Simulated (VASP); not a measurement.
Ga2S3: relaxation of cell and atoms with PBEsol

Ga2S3:

```xyz
10
Lattice="5.5550 -3.1920 0.0116 5.5550 3.1920 0.0116 -3.6224 0.0000 5.9914" Properties=species:S:1:pos:R:3 pbc="T T T"
Ga    5.5606   -0.6214    0.7608
Ga    3.7494    0.6214    3.7566
Ga    1.8064   -0.4295    0.6969
Ga   -0.0048    0.4295    3.6926
S     1.9357   -2.6472    5.8890
S     3.7469    2.6472    2.8933
S     1.9420   -0.6149    3.0135
S     3.7531    0.6149    0.0178
S     7.4682    0.5290    0.0738
S     5.6570   -0.5290    3.0695
```

- Program: VASP 6.6.1
- Task: relaxation of cell and atoms
- Functional: PBEsol
- Potentials or basis: VASP PAW PBE potentials, release 64 (Ga_d, S)
- Cutoff: 600 eV
- k mesh: 6 × 6 × 6
- Occupations: gaussian, width 0.03 eV
- Spin: no spin polarisation
- Further INCAR settings: ALGO = Normal; EDIFF = 1e-07; IBRION = 2; EDIFFG = -0.005; NSW = 90; ISIF = 3

```yaml
Relaxed_volume: 21.29 Å³/atom
Relaxed_cell: a = 6.408 Å, b = 6.408 Å, c = 7.001 Å, α = 116.52°, β = 116.52°, γ = 59.77°
Space_group_after_relaxing_to_0.05_Å: Cc (No. 9)
Energy_gained_by_relaxing: 0.0 meV/atom
Ionic_steps: 12
Pressure_after_relaxing: 0.0 GPa
Largest_force_after_relaxing: 0.004 eV/Å
Band_gap_on_the_k_mesh: 1.79 eV, direct
```

Forces in eV/Å, atoms in the order of the input:
```
Ga   0.000 -0.001  0.002
Ga   0.000  0.001  0.002
Ga   0.002  0.002  0.000
Ga   0.002 -0.002  0.000
S    0.000  0.001 -0.004
S    0.000 -0.001 -0.004
S   -0.001  0.000  0.001
S   -0.001  0.000  0.001
S   -0.001  0.003  0.001
S   -0.001 -0.003  0.001
```

Final structure:
```yaml
crystal:
  lattice:
    - [5.55570, -3.19289, 0.01366]
    - [5.55570, 3.19289, 0.01366]
    - [-3.62056, 0.00000, 5.99180]
  atoms:
    - { symbol: Ga, position: [0.63815, 0.44415, 0.12478] }
    - { symbol: Ga, position: [0.44415, 0.63815, 0.62478] }
    - { symbol: Ga, position: [0.26749, 0.13311, 0.11588] }
    - { symbol: Ga, position: [0.13311, 0.26750, 0.61588] }
    - { symbol: S, position: [0.90846, 0.08002, 0.98085] }
    - { symbol: S, position: [0.08002, 0.90846, 0.48085] }
    - { symbol: S, position: [0.43480, 0.24184, 0.50175] }
    - { symbol: S, position: [0.24184, 0.43480, 0.00175] }
    - { symbol: S, position: [0.59226, 0.75829, 0.00955] }
    - { symbol: S, position: [0.75828, 0.59226, 0.50955] }
```

Levels at points of the mesh, in eV from the valence-band top:
```csv
k point,band 41,band 42,band 43,band 44,band 45,band 46,band 47,band 48
"(0.00, 0.00, 0.00)",-1.08,-0.69,-0.52,0.00,1.79,2.25,3.04,3.37
"(0.50, 0.00, 0.00)",-1.53,-1.39,-1.21,-0.14,2.41,2.55,3.09,3.33
"(0.50, 0.50, 0.00)",-1.83,-1.53,-1.50,-0.28,2.54,2.92,3.13,3.41
"(0.00, 0.00, 0.50)",-1.14,-1.14,-0.62,-0.62,2.87,2.87,3.58,3.58
"(0.50, 0.00, 0.50)",-1.71,-1.21,-0.96,-0.62,2.42,2.91,3.34,3.48
"(0.50, 0.50, 0.50)",-1.51,-1.51,-0.61,-0.61,2.46,2.46,3.27,3.27
```

Run time: 21 min on 4 MPI ranks on Intel(R) Xeon(R) 6975P-C (Granite Rapids), with other jobs on the host, peak memory 0.89 GiB a rank.

Caveat: the PAW data sets were made with another functional, which shifts forces and pressure a little. PBEsol gaps usually lie below the measured ones, often by a third to a half.
